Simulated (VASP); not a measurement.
# Settings for Li₂Se: self-consistent run

Li₂Se, Fm-3m (no. 225), 3 atoms in the cell. PBE; PAW potentials Se, Li_sv (PBE set). VASP 6.6.1.

Wanted: energy within 0.2 meV/atom; levels at the zone centre within 0.003 eV.

What the run is for: comparing ways to start.

Levels at the zone centre: counted from the valence top at that point.

POSCAR:
```
Li2Se
1.0
    0.0000000000      3.0025000000      3.0025000000
    3.0025000000      0.0000000000      3.0025000000
    3.0025000000      3.0025000000      0.0000000000
Se Li
1 2
Direct
    0.0000000000      0.0000000000      0.0000000000
    0.7500000000      0.7500000000      0.7500000000
    0.2500000000      0.2500000000      0.2500000000
```

## How the run starts

| How the run starts | Energy less reference (meV/atom) | Levels at the zone centre, largest deviation (eV) | Time (s) |
|---|---|---|---|
| from scratch: 13 SCF iterations | 0.00 | 0.0000 | 19 |
| density of a coarse mesh (ICHARG 1): 13 + 8 SCF iterations (time of both runs) | 0.00 | 0.0005 | 23 |
| orbitals of a lower cutoff (ISTART 1): 13 + 5 SCF iterations (time of both runs) | 0.00 | 0.0001 | 21 |
| orbitals of a loose run: 9 + 4 SCF iterations (time of both runs) | 0.00 | 0.0002 | 16 |

Chosen: from scratch: 13 SCF iterations; no other choice that stays within half of the tolerance saves 30 % of the time.

The chosen settings are those of the reference run.

Values of the reference run: Levels at the zone centre: 0, 0, 3.387 eV from the valence top at Gamma.

## The input

INCAR:
```
GGA = PE
ISMEAR = 0
SIGMA = 0.03
LWAVE = F
LCHARG = F
ISIF = 2
PREC = Accurate
LASPH = T
LREAL = F
ALGO = Normal
EDIFF = 1E-6
NELM = 120
GGA_COMPAT = F
ENCUT = 650
EFERMI = MIDGAP
```

KPOINTS:
```
k-points
0
Gamma
  7 7 7
```

Commands:
```
cat potpaw_PBE.64/Se/POTCAR potpaw_PBE.64/Li_sv/POTCAR > POTCAR
mpirun -np 1 vasp_std > vasp.out
```

The chosen input took VASP 6.6.1 19 s on 1 core (Intel Xeon Platinum 8259CL @ 2.50GHz (Skylake/Cascade Lake)), a shared host.

## An input that fails: restart asked without its files

VASP's message: ERROR: charge density could not be read from file CHGCAR for ICHARG>10.

Changes against the starting input:
```
- NELM = 120
+ NELM = 60
+ ICHARG = 11
```
